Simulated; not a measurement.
Ta2O5, 7 atoms in the cell. It takes space group P2/m (No. 10, monoclinic). The conventional cell has a = 3.841 Å, b = 3.863 Å, c = 6.715 Å, α = 90.00°, β = 105.72°, γ = 90.00°. Ta (site symmetry m) has 5 O at 1.88 to 2.00 Å as nearest neighbours. O (site symmetry 2/m) has 2 Ta at 1.88 Å as nearest neighbours. O (site symmetry m) has 3 Ta at 1.98 to 2.19 Å as nearest neighbours. O (site symmetry m) is surrounded by 2 Ta at 1.93 Å. The cell comes from a database or a generator and needn't be the stable form of this composition. The cell isn't the ideal one: strained by -1 %.

| Property | Result |
| --- | --- |
| Program | unnamed code |
| Task | relaxation of the atoms |
| Functional | PBE |
| Potentials or basis | built-in PAW |
| Cutoff | 420 eV (not typed: the program's choice for these potentials) |
| k mesh | 5 × 5 × 3 |
| Occupations | fermi-dirac, width 0.05 eV |
| Spin | no spin polarisation |

Potentials or basis: built-in PAW.

Command:

```bash
$ dft run input.yaml --threads 4 --pin off --max-ram 11264MiB --backend cpu --events-out ev --progress --plain --runs-dir out
```

Hardware: 4 threads of Arm Neoverse V1, with other jobs on the host.

Problem. Estimate the wall time of this run.

Solution. Wall time 5.1 s on 4 threads of Arm Neoverse V1, with other jobs on the host, peak memory 0.43 GiB. Counts: scf iterations 20, plane waves 1893, k points 24, bands 35, ion steps 4.
